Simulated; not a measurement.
## HfOs: from pressures at one cell to lattice constants

```cif
data_structure
_symmetry_space_group_name_H-M 'Pm-3m'
_symmetry_Int_Tables_number 221
_cell_length_a 3.2390
_cell_length_b 3.2390
_cell_length_c 3.2390
_cell_angle_alpha 90.000
_cell_angle_beta 90.000
_cell_angle_gamma 90.000
_cell_volume 33.98
loop_
_atom_site_label
_atom_site_type_symbol
_atom_site_symmetry_multiplicity
_atom_site_Wyckoff_symbol
_atom_site_fract_x
_atom_site_fract_y
_atom_site_fract_z
_atom_site_occupancy
Hf1 Hf 1 a 0.00000 0.00000 0.00000 1
Os1 Os 1 b 0.50000 0.50000 0.50000 1
```

The runs use the primitive cell with vectors (3.239, 0.000, 0.000), (0.000, 3.239, 0.000), (0.000, 0.000, 3.239) Å, to which the k mesh refers.

The cell is COD entry 1523505, as deposited and not checked against the literature; nothing was relaxed.

No spin–orbit coupling, which matters for the heavy atoms here.

All-electron LAPW, scalar-relativistic.

The runs use a Γ-centred 10×10×10 k mesh, Fermi–Dirac smearing of 0.05 eV, basis error target 1 meV/atom, no spin polarisation.

With PBE, a Birch–Murnaghan fit over five volumes gives V0 = 17.32 Å³/atom, B0 = 218.4 GPa and B0′ = 4.26. At the listed cell (16.99 Å³/atom) the functionals give these pressures:

```tsv
functional	P (GPa)
PBE	4.31
LDA	-8.85
PBEsol	-3.53
r²SCAN	1.03
```

(1) Taking the stiffness at this cell, B = B0 + B0′P = 236.7 GPa, to hold for all functionals, estimate each one's zero-pressure volume for this shape.

(2) A second r²SCAN run at V/V(cell) = 1.04 gives -7.58 GPa. Use both r²SCAN points to improve its estimate.

Answers

(1) Murnaghan's form from the cell, V0 = V (1 − B0′P/B)^(−1/B0′), gives LDA 16.41, PBEsol 16.75, r²SCAN 17.07 Å³/atom, against 17.32 for PBE; in length, LDA -1.8 %, PBEsol -1.1 %, r²SCAN -0.5 % from PBE. Each functional's own stiffness differs, by 20 to 30 % at times, and the shifts of volume are uncertain by as much.

(2) The mean modulus over that step is −ΔP/Δln V = 220 GPa. A Murnaghan curve with the same B0′ through both points has B0 = 234 GPa and V0 = 17.06 Å³/atom, which confirms the first estimate of 17.07.

Cost: 9 timed runs behind this (inputs of 2 atoms) took 18 to 36 s of wall time each (median 25 s), on one thread of Intel Xeon 6975P-C (Granite Rapids), where recorded. Some hosts were shared, so the times are rough. The program was a development build.
